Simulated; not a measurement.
Calculation for HBr: DFT, PBE, all-electron LAPW, scalar-relativistic.

The cell is entry 1538548 of the Crystallography Open Database, unrelaxed.

Command: `dft run input.yaml --threads 1 --pin off --max-ram 3072MiB --backend cpu --events-out ev --progress --plain --runs-dir out` It took 59 s on 1 thread of Intel(R) Xeon(R) Platinum 8488C (Sapphire Rapids), on a shared host, peak memory 1.3 GiB.

```yaml
crystal:
  lattice:
    - [3.06, -2.72, 0.0]
    - [3.06, 2.72, 0.0]
    - [0.0, 0.0, 5.614]
  atoms:
    - { symbol: H, position: [0.925, 0.075, 0.179] }
    - { symbol: H, position: [0.075, 0.925, 0.679] }
    - { symbol: Br, position: [0.75, 0.25, 0.0] }
    - { symbol: Br, position: [0.25, 0.75, 0.5] }
kpoints:
  mp_grid: { grid: [5, 5, 4] }
scf:
  occupations: { method: fermi_dirac, width: 0.03 }
hamiltonian:
  xc: pbe
  pseudopotentials: { kind: all_electron, lapw: { basis_error: 0.001 } }
output:
  forces: true
  stress: true
  eigenvalues: true
  populations: true
```

Output:

```
H: projections on atomic orbitals take those of the free atom 1s1, of charge +0.00 (hamiltonian.pseudopotentials.projection_atoms)
Br: projections on atomic orbitals take those of the free atom 1s2 2s2 2p6 3s2 3p6 3d10 4s2 4p5, of charge +0.00 (hamiltonian.pseudopotentials.projection_atoms)
LAPW: plane waves up to 12.200 Å⁻¹, error target 1.0e-3 eV per atom; small_component_spin mean_spin; H in spheres of 0.433 Å, 1 of its electrons in bands, Dirac shells []; Br in spheres of 0.951 Å, 25 of its electrons in bands, Dirac shells [] (how accurate: hamiltonian.pseudopotentials.lapw.basis_error, Limitations)
Engine: dft
Pseudopotentials: kind: all_electron
Pseudopotential: H, LAPW, valence charge 1, lapw/all_electron/scalar/gaussian/H, Koelling and Harmon's equation, gaussian nucleus
Pseudopotential: Br, LAPW, valence charge 25, lapw/all_electron/scalar/gaussian/Br, Koelling and Harmon's equation, gaussian nucleus
Functional definition: PBE
  parameter kappa = 0.804
  parameter beta = 0.06672455060314922
  exchange = pbe_x(kappa = kappa, mu = beta*pi^2/3)
  correlation = pbe_c(beta = beta)
Crystal: 4 atoms, lattice volume = 93.453 Å³
Basis set: ecut = 567.0828455097815 eV, 2849 PW (Γ), exchange–correlation at level 2
Bands: 32, of which v1, the nominal top of the filled ones, is band 26 counted from 1 (25 counted from 0)
Symmetry: 4 space group operations
Space group: Cmc21 (ITA 36), of the structure as read, at distance tolerance 4.5e-5 Å
k-points: 27 of 100 (time reversal used)
Non-local potential: H, projectors of the file, none
Non-local potential: Br, projectors of the file, none
Initial density: superposition of atomic densities (chi_scale 0.1, normalization cell, long waves kept (reshape's long-wave potential 0.03 eV rms))
Initial wavefunctions: plane waves of lowest kinetic energy (no species holds an atomic orbital)
Functional: x = pbe(κ = 0.804, μ = 0.2195149727645171), c = pbe(β = 0.06672455060314922)
iter 1 solved again at ethr=1.38e-3 eV; its pass at ethr=1.00e-1 eV (dr2=7.15e-1 eV) is discarded
SCF iter   1: F=—  HF=-141883.062067 eV  |F-HF|=—  |Δ(HF+E_count)|=         —  Δρ=3.19e-2  dr2=7.16e-1  ethr=1.38e-3  ⟨swp⟩=2.1  Hψ=5296  notcnv=0
preconditioner: auto → Resta (q_TF=auto, 2.474 Å⁻¹)  ε∞=2.3  [insulator: Δε(μ)=4.960 eV  Ē_g=13.484 eV  σ=0.030 eV  W_gap=1.00  n_scr=24 (ndim 8)  ℏωp=15.4 eV  f_vac=0.321  D(μ)=0.00/eV (n_scr^D=0)  ε∞_Penn≈2.3]
SCF iter   2: F=—  HF=-141882.924761 eV  |F-HF|=—  |Δ(HF+E_count)|=   1.37e-1  Δρ=1.63e-2  dr2=1.81e-1  ethr=1.38e-3  ⟨swp⟩=2.2  Hψ=2410  notcnv=0
iter 3 solved again at ethr=5.65e-6 eV; its pass at ethr=3.47e-4 eV (dr2=2.94e-3 eV) is discarded
SCF iter   3: F=—  HF=-141882.896061 eV  |F-HF|=—  |Δ(HF+E_count)|=   2.87e-2  Δρ=1.67e-3  dr2=2.91e-3  ethr=5.65e-6  ⟨swp⟩=2.1  Hψ=4383  notcnv=0
SCF iter   4: F=—  HF=-141882.899501 eV  |F-HF|=—  |Δ(HF+E_count)|=         —  Δρ=5.14e-4  dr2=2.26e-4  ethr=5.59e-6  ⟨swp⟩=3.0  Hψ=2567  notcnv=0
the basis was enlarged: its passes take 1.6 MiB over the memory plan, 1 of 1 planned eigensolver slots
SCF iter   5: F=—  HF=-141882.899637 eV  |F-HF|=—  |Δ(HF+E_count)|=   1.36e-4  Δρ=1.67e-4  dr2=4.05e-5  ethr=4.35e-7  ⟨swp⟩=3.0  Hψ=2434  notcnv=0
SCF iter   6: F=—  HF=-141882.899636 eV  |F-HF|=—  |Δ(HF+E_count)|=   7.86e-7  Δρ=6.10e-5  dr2=3.81e-6  ethr=7.78e-8  ⟨swp⟩=3.0  Hψ=2472  notcnv=0
SCF iter   7: F=—  HF=-141882.899648 eV  |F-HF|=—  |Δ(HF+E_count)|=   1.19e-5  Δρ=2.05e-5  dr2=5.09e-7  ethr=7.32e-9  ⟨swp⟩=3.1  Hψ=2468  notcnv=0
SCF iter   8: F=-141882.899650 eV  HF=-141882.899650 eV  |F-HF|=1.07e-7  |Δ(HF+E_count)|=   1.91e-6  Δρ=4.44e-6  dr2=2.61e-8  ethr=9.79e-10  ⟨swp⟩=3.0  Hψ=2462  notcnv=0
SCF 1 converged in 8 iterations: F = -141882.899650 eV  dr2 = 2.61e-8
SCF converged after 8 iterations
Free energy (F): -141882.899650 eV
Harris-Foulkes:  -141882.899650 eV  (|F-HF|=1.07e-7)
Internal energy: -141882.899650 eV  (E = F + TS)
E sigma→0 (E₀):  -141882.899650 eV
Fermi energy:    3.173468 eV
--- Per-component energies (eV) ---
  E_band       = -4141.822428
  E_kinetic    = 145452.051972
  E_xc         = -5040.907330
  E_electrostatic = -282294.044292  (all electrons and nuclei)
  E_smearing   = -0.000000  (= −TS)
  E_closure    = 0.000000  (closes the sum)
  E_atoms      = -141872.032332  (free atoms, spherical and without spin; not in F)
  Σ components = -141882.899650   (vs F -141882.899650, Δ=0.00e0)
  Basis errors (estimates in eV, not in F): energy 6.6e-4 per atom: plane waves 6.2e-4 (3.7e-4 summed), levels above the bands 9.3e-118, relativity 7.8e-8, radial functions 4.4e-5, core shells 4.5e-10; eigenvalues (radial functions only) 9.0e-6; not estimated: angular momenta, meshes, grids; target (lapw.basis_error) 1.0e-3; muffin-tin radii H 0.433 Å, Br 0.951 Å
--- Forces (eV/Å), atoms counted from 1 ---
  atom   1  H      0.00000000    -1.15851617     1.20822099
  atom   2  H      0.00000000     1.15851617     1.20822099
  atom   3  Br     0.00000000     1.15415126    -1.20821636
  atom   4  Br     0.00000000    -1.15415126    -1.20821636
  max |Σ_I F_I| component: 9.26e-6 eV/Å
--- Stress (GPa, compression-positive) ---
        1.054302       0.000000       0.000000
        0.000000       4.509657       0.000000
        0.000000       0.000000       4.847315
  P = ⅓ Tr σ = 3.4704 GPa (34.704 kbar)
--- Band table (eV; the first three rows and the last of 27) ---
  k-point 0: bands = ["-229.8402", "-229.8402", "-165.4225", "-165.4225", "-165.1848", "-165.1848", "-165.1612", "-165.1612", "-58.6982", "-58.6980", "-58.6242", "-58.6241", "-58.6062", "-58.6062", "-58.4253", "-58.4253", "-58.4251", "-58.4251", "-13.5298", "-12.9846", "-4.1194", "-3.3456", "0.1348", "0.2736", "0.3386", "0.7861", "5.5564", "7.0559", "7.7653", "8.9714", "10.4469", "12.3954"]
  k-point 1: bands = ["-229.8402", "-229.8402", "-165.4225", "-165.4225", "-165.1848", "-165.1848", "-165.1612", "-165.1612", "-58.6981", "-58.6981", "-58.6242", "-58.6242", "-58.6062", "-58.6062", "-58.4253", "-58.4253", "-58.4251", "-58.4251", "-13.4555", "-13.0706", "-3.9716", "-3.4112", "0.0178", "0.1099", "0.3456", "0.7079", "6.2999", "7.4550", "8.1027", "9.2440", "9.9279", "11.3330"]
  k-point 2: bands = ["-229.8402", "-229.8402", "-165.4225", "-165.4225", "-165.1848", "-165.1848", "-165.1612", "-165.1612", "-58.6981", "-58.6981", "-58.6242", "-58.6242", "-58.6062", "-58.6062", "-58.4253", "-58.4253", "-58.4251", "-58.4251", "-13.2689", "-13.2689", "-3.6501", "-3.6501", "-0.0948", "-0.0948", "0.5236", "0.5236", "7.7129", "7.7129", "8.6834", "8.6834", "10.0534", "10.0534"]
  k-point 26: bands = ["-229.8402", "-229.8402", "-165.4225", "-165.4225", "-165.1848", "-165.1848", "-165.1612", "-165.1612", "-58.6981", "-58.6981", "-58.6242", "-58.6242", "-58.6062", "-58.6062", "-58.4253", "-58.4253", "-58.4251", "-58.4251", "-13.1161", "-13.1161", "-3.8295", "-3.8295", "-0.4571", "-0.4571", "-0.2333", "-0.2333", "7.1547", "7.1547", "9.6362", "9.6362", "10.5350", "10.5350"]
--- Löwdin populations: 4 sites ---
  site symbol       q [e]
     0      H      0.8195
     1      H      0.8195
     2     Br     35.1062
     3     Br     35.1062
  spilling = 0.002064 (of n_electrons = 72.000000)
```

populations.tsv:

```
# site	symbol	l	j	q
# orbitals = lowdin
# n_electrons = 72.000000
# spilling = 0.002064
# projection_atom_H: 1s1
# projection_atom_Br: 1s2 2s2 2p6 3s2 3p6 3d10 4s2 4p5
0	H	0_1S	-	0.819458
1	H	0_1S	-	0.819458
2	Br	0_1S	-	1.999996
2	Br	0_2S	-	1.999797
2	Br	0_3S	-	1.995758
2	Br	0_4S	-	1.859793
2	Br	1_2P	-	5.999996
2	Br	1_3P	-	5.998988
2	Br	1_4P	-	5.252453
2	Br	2_3D	-	9.999461
3	Br	0_1S	-	1.999996
3	Br	0_2S	-	1.999797
3	Br	0_3S	-	1.995758
3	Br	0_4S	-	1.859793
3	Br	1_2P	-	5.999996
3	Br	1_3P	-	5.998988
3	Br	1_4P	-	5.252453
3	Br	2_3D	-	9.999461
```

Next run (one bond, the shortest of the undistorted cell, set to 1.453 Å), as changes to the input before:

```diff
   atoms:
-    - { symbol: H, position: [0.925, 0.075, 0.179] }
+    - { symbol: H, position: [0.929375, 0.070625, 0.183475] }
-    - { symbol: Br, position: [0.75, 0.25, 0.0] }
+    - { symbol: Br, position: [0.745625, 0.254375, -0.004475] }
```

Command: `dft run input.yaml --threads 1 --pin off --max-ram 3072MiB --backend cpu --events-out ev --progress --plain --runs-dir out` It took 70 s on 1 thread of Intel(R) Xeon(R) Platinum 8488C (Sapphire Rapids) (shared host), peak memory 1.5 GiB.

Results part of the output:

```
SCF 1 converged in 8 iterations: F = -141882.953747 eV  dr2 = 3.49e-8
SCF converged after 8 iterations
Free energy (F): -141882.953747 eV
Harris-Foulkes:  -141882.953747 eV  (|F-HF|=1.05e-7)
Internal energy: -141882.953747 eV  (E = F + TS)
E sigma→0 (E₀):  -141882.953747 eV
Fermi energy:    3.115382 eV
--- Per-component energies (eV) ---
  E_band       = -4141.160901
  E_kinetic    = 145449.635918
  E_xc         = -5040.381618
  E_electrostatic = -282292.208047  (all electrons and nuclei)
  E_smearing   = -0.000000  (= −TS)
  E_closure    = 0.000000  (closes the sum)
  E_atoms      = -141872.032332  (free atoms, spherical and without spin; not in F)
  Σ components = -141882.953747   (vs F -141882.953747, Δ=0.00e0)
  Basis errors (estimates in eV, not in F): energy 6.4e-4 per atom: plane waves 6.0e-4 (3.6e-4 summed), levels above the bands 1.6e-118, relativity 7.8e-8, radial functions 4.4e-5, core shells 4.4e-10; eigenvalues (radial functions only) 7.5e-6; not estimated: angular momenta, meshes, grids; target (lapw.basis_error) 1.0e-3; muffin-tin radii H 0.433 Å, Br 0.951 Å
--- Forces (eV/Å), atoms counted from 1 ---
  atom   1  H      0.00000000    -0.02699105     0.01111766
  atom   2  H      0.00000000     1.17860082     1.22553546
  atom   3  Br     0.00000000    -0.02381347     0.02898480
  atom   4  Br     0.00000000    -1.12782096    -1.26563139
  max |Σ_I F_I| component: 2.47e-5 eV/Å
--- Stress (GPa, compression-positive) ---
        1.066748       0.000000       0.000000
        0.000000       2.490063       2.122603
        0.000000       2.122603       2.604730
  P = ⅓ Tr σ = 2.0538 GPa (20.538 kbar)
--- Band table (eV; the first three rows and the last of 33) ---
  k-point 0: bands = ["-229.8852", "-229.8105", "-165.4654", "-165.3964", "-165.2335", "-165.2046", "-165.1528", "-165.1285", "-58.7416", "-58.6703", "-58.6615", "-58.6483", "-58.5938", "-58.5753", "-58.4717", "-58.4713", "-58.3909", "-58.3907", "-13.4667", "-12.8507", "-4.0485", "-3.2286", "0.1609", "0.2860", "0.3602", "0.8111", "5.4150", "6.8655", "7.7247", "8.9618", "10.3533", "12.4134"]
  k-point 1: bands = ["-229.8852", "-229.8105", "-165.4654", "-165.3964", "-165.2335", "-165.2046", "-165.1528", "-165.1285", "-58.7416", "-58.6703", "-58.6615", "-58.6483", "-58.5938", "-58.5753", "-58.4717", "-58.4713", "-58.3909", "-58.3907", "-13.4025", "-12.9269", "-3.9046", "-3.2829", "0.0148", "0.1369", "0.3563", "0.7344", "6.1519", "7.2780", "8.0548", "9.2366", "9.8468", "11.3409"]
  k-point 2: bands = ["-229.8852", "-229.8105", "-165.4654", "-165.3964", "-165.2335", "-165.2046", "-165.1528", "-165.1285", "-58.7416", "-58.6703", "-58.6615", "-58.6483", "-58.5938", "-58.5753", "-58.4717", "-58.4713", "-58.3909", "-58.3907", "-13.3068", "-13.0347", "-3.6791", "-3.4179", "-0.1531", "-0.0332", "0.4915", "0.5928", "7.3399", "7.7177", "8.5938", "8.7050", "10.0262", "10.0785"]
  k-point 32: bands = ["-229.8852", "-229.8105", "-165.4654", "-165.3964", "-165.2335", "-165.2046", "-165.1528", "-165.1285", "-58.7416", "-58.6703", "-58.6615", "-58.6483", "-58.5938", "-58.5753", "-58.4717", "-58.4713", "-58.3909", "-58.3907", "-13.1764", "-12.8544", "-3.8944", "-3.5179", "-0.8393", "-0.4330", "-0.0068", "0.0199", "6.3933", "6.9958", "8.4924", "9.4143", "10.5679", "11.7203"]
--- Löwdin populations: 4 sites ---
  site symbol       q [e]
     0      H      0.8249
     1      H      0.8186
     2     Br     35.1215
     3     Br     35.0963
  spilling = 0.001927 (of n_electrons = 72.000000)
```

Next run (one bond, the shortest of the undistorted cell, set to 1.246 Å), as changes to the input before:

```diff
   atoms:
-    - { symbol: H, position: [0.929375, 0.070625, 0.183475] }
+    - { symbol: H, position: [0.91625, 0.08375, 0.17005] }
-    - { symbol: Br, position: [0.745625, 0.254375, -0.004475] }
+    - { symbol: Br, position: [0.75875, 0.24125, 0.00895] }
```

Results part of the output:

```
SCF 1 converged in 8 iterations: F = -141882.311546 eV  dr2 = 3.46e-8
SCF converged after 8 iterations
Free energy (F): -141882.311546 eV
Harris-Foulkes:  -141882.311546 eV  (|F-HF|=1.18e-7)
Internal energy: -141882.311546 eV  (E = F + TS)
E sigma→0 (E₀):  -141882.311546 eV
Fermi energy:    3.227542 eV
--- Per-component energies (eV) ---
  E_band       = -4143.819727
  E_kinetic    = 145458.653668
  E_xc         = -5042.146073
  E_electrostatic = -282298.819141  (all electrons and nuclei)
  E_smearing   = -0.000000  (= −TS)
  E_closure    = 0.000000  (closes the sum)
  E_atoms      = -141872.032332  (free atoms, spherical and without spin; not in F)
  Σ components = -141882.311546   (vs F -141882.311546, Δ=0.00e0)
  Basis errors (estimates in eV, not in F): energy 7.1e-4 per atom: plane waves 6.6e-4 (4.0e-4 summed), levels above the bands 1.1e-116, relativity 5.0e-8, radial functions 4.3e-5, core shells 3.9e-9; eigenvalues (radial functions only) 5.7e-6; not estimated: angular momenta, meshes, grids; target (lapw.basis_error) 1.0e-3; muffin-tin radii H 0.375 Å, Br 0.871 Å
--- Forces (eV/Å), atoms counted from 1 ---
  atom   1  H      0.00000000    -5.12710312     5.40079119
  atom   2  H      0.00000000     1.12423733     1.17894080
  atom   3  Br     0.00000000     5.19025162    -5.45895363
  atom   4  Br     0.00000000    -1.18736892    -1.12076091
  max |Σ_I F_I| component: 1.75e-5 eV/Å
--- Stress (GPa, compression-positive) ---
        1.028321       0.000000       0.000000
        0.000000      10.384968      -6.197707
        0.000000      -6.197707      11.379479
  P = ⅓ Tr σ = 7.5976 GPa (75.976 kbar)
--- Band table (eV; the first three rows and the last of 33) ---
  k-point 0: bands = ["-229.8884", "-229.7792", "-165.4673", "-165.3648", "-165.2369", "-165.2146", "-165.1182", "-165.1026", "-58.7764", "-58.6762", "-58.6591", "-58.6395", "-58.5615", "-58.5496", "-58.4824", "-58.4822", "-58.3621", "-58.3620", "-13.9301", "-13.1115", "-4.3469", "-3.4919", "0.0531", "0.2160", "0.3173", "0.7509", "5.6986", "7.4160", "7.9228", "8.9937", "10.7034", "12.3569"]
  k-point 1: bands = ["-229.8884", "-229.7792", "-165.4673", "-165.3648", "-165.2369", "-165.2146", "-165.1182", "-165.1026", "-58.7764", "-58.6762", "-58.6591", "-58.6395", "-58.5615", "-58.5496", "-58.4824", "-58.4822", "-58.3621", "-58.3620", "-13.8909", "-13.1615", "-4.2329", "-3.5340", "-0.0714", "0.1346", "0.2812", "0.6799", "6.4159", "7.7585", "8.3048", "9.2602", "10.2083", "11.3161"]
  k-point 2: bands = ["-229.8884", "-229.7792", "-165.4673", "-165.3648", "-165.2369", "-165.2146", "-165.1182", "-165.1026", "-58.7764", "-58.6761", "-58.6591", "-58.6395", "-58.5615", "-58.5495", "-58.4824", "-58.4822", "-58.3621", "-58.3620", "-13.8457", "-13.2173", "-4.0846", "-3.6097", "-0.2137", "-0.0072", "0.3883", "0.5670", "7.6619", "8.0631", "8.6348", "9.3304", "10.0155", "10.0959"]
  k-point 32: bands = ["-229.8884", "-229.7792", "-165.4673", "-165.3648", "-165.2369", "-165.2146", "-165.1182", "-165.1026", "-58.7764", "-58.6761", "-58.6591", "-58.6395", "-58.5615", "-58.5495", "-58.4823", "-58.4822", "-58.3621", "-58.3620", "-13.7209", "-13.0547", "-4.1937", "-3.7956", "-0.8959", "-0.3454", "-0.1144", "-0.0326", "6.4192", "8.1440", "8.5674", "9.4283", "10.5679", "11.7555"]
--- Löwdin populations: 4 sites ---
  site symbol       q [e]
     0      H      0.8090
     1      H      0.8206
     2     Br     35.0771
     3     Br     35.1209
  spilling = 0.002395 (of n_electrons = 72.000000)
```

Next run (one bond, the shortest of the undistorted cell, set to 1.177 Å), as changes to the input before:

```diff
   atoms:
-    - { symbol: H, position: [0.91625, 0.08375, 0.17005] }
+    - { symbol: H, position: [0.911875, 0.088125, 0.165575] }
-    - { symbol: Br, position: [0.75875, 0.24125, 0.00895] }
+    - { symbol: Br, position: [0.763125, 0.236875, 0.013425] }
```

Command: `dft run input.yaml --threads 1 --pin off --max-ram 3072MiB --backend cpu --events-out ev --progress --plain --runs-dir out` It took 2.1 min on 1 thread of Intel(R) Xeon(R) Platinum 8488C (Sapphire Rapids) (shared host), peak memory 2.6 GiB.

Results part of the output:

```
SCF 1 converged in 8 iterations: F = -141881.636925 eV  dr2 = 3.25e-8
SCF converged after 8 iterations
Free energy (F): -141881.636925 eV
Harris-Foulkes:  -141881.636925 eV  (|F-HF|=1.19e-7)
Internal energy: -141881.636925 eV  (E = F + TS)
E sigma→0 (E₀):  -141881.636925 eV
Fermi energy:    3.233559 eV
--- Per-component energies (eV) ---
  E_band       = -4145.293144
  E_kinetic    = 145463.149878
  E_xc         = -5042.871198
  E_electrostatic = -282301.915606  (all electrons and nuclei)
  E_smearing   = -0.000000  (= −TS)
  E_closure    = 0.000000  (closes the sum)
  E_atoms      = -141872.032332  (free atoms, spherical and without spin; not in F)
  Σ components = -141881.636925   (vs F -141881.636925, Δ=0.00e0)
  Basis errors (estimates in eV, not in F): energy 7.4e-4 per atom: plane waves 6.9e-4 (4.3e-4 summed), levels above the bands 3.6e-116, relativity 3.7e-8, radial functions 4.5e-5, core shells 1.9e-8; eigenvalues (radial functions only) 4.3e-6; not estimated: angular momenta, meshes, grids; target (lapw.basis_error) 1.0e-3; muffin-tin radii H 0.347 Å, Br 0.829 Å
--- Forces (eV/Å), atoms counted from 1 ---
  atom   1  H      0.00000000    -8.40351198     8.86013892
  atom   2  H      0.00000000     1.10935560     1.16631274
  atom   3  Br     0.00000000     8.48940208    -8.93780354
  atom   4  Br     0.00000000    -1.19524499    -1.08864729
  max |Σ_I F_I| component: 8.31e-7 eV/Å
--- Stress (GPa, compression-positive) ---
        1.015172       0.000000       0.000000
        0.000000      14.579985     -10.630863
        0.000000     -10.630863      16.048490
  P = ⅓ Tr σ = 10.5479 GPa (105.479 kbar)
--- Band table (eV; the first three rows and the last of 33) ---
  k-point 0: bands = ["-229.9164", "-229.7616", "-165.4990", "-165.3485", "-165.2648", "-165.2431", "-165.0986", "-165.0859", "-58.8341", "-58.7081", "-58.6914", "-58.6229", "-58.5434", "-58.5335", "-58.5123", "-58.5122", "-58.3437", "-58.3436", "-14.2482", "-13.1303", "-4.4774", "-3.5330", "0.0036", "0.1752", "0.3099", "0.7365", "5.7237", "7.5259", "8.0499", "9.0065", "10.8555", "12.3368"]
  k-point 1: bands = ["-229.9164", "-229.7616", "-165.4990", "-165.3485", "-165.2648", "-165.2431", "-165.0986", "-165.0859", "-58.8341", "-58.7081", "-58.6914", "-58.6229", "-58.5434", "-58.5335", "-58.5123", "-58.5122", "-58.3437", "-58.3436", "-14.2231", "-13.1655", "-4.3843", "-3.5575", "-0.1266", "0.1485", "0.2347", "0.6715", "6.4219", "7.8350", "8.4335", "9.2694", "10.4060", "11.3070"]
  k-point 2: bands = ["-229.9164", "-229.7616", "-165.4990", "-165.3485", "-165.2648", "-165.2431", "-165.0986", "-165.0859", "-58.8341", "-58.7081", "-58.6914", "-58.6229", "-58.5434", "-58.5335", "-58.5123", "-58.5122", "-58.3437", "-58.3436", "-14.1963", "-13.2022", "-4.2754", "-3.5971", "-0.2718", "0.0228", "0.3213", "0.5795", "7.6157", "8.1011", "8.6073", "9.8029", "10.0019", "10.1121"]
  k-point 32: bands = ["-229.9164", "-229.7616", "-165.4990", "-165.3485", "-165.2648", "-165.2431", "-165.0986", "-165.0859", "-58.8341", "-58.7081", "-58.6914", "-58.6229", "-58.5434", "-58.5335", "-58.5122", "-58.5122", "-58.3437", "-58.3435", "-14.0775", "-13.0439", "-4.3582", "-3.7964", "-0.9264", "-0.3585", "-0.1257", "-0.0478", "6.4162", "8.3924", "8.6599", "9.4305", "10.6293", "11.7685"]
--- Löwdin populations: 4 sites ---
  site symbol       q [e]
     0      H      0.8040
     1      H      0.8210
     2     Br     35.0626
     3     Br     35.1261
  spilling = 0.002589 (of n_electrons = 72.000000)
```
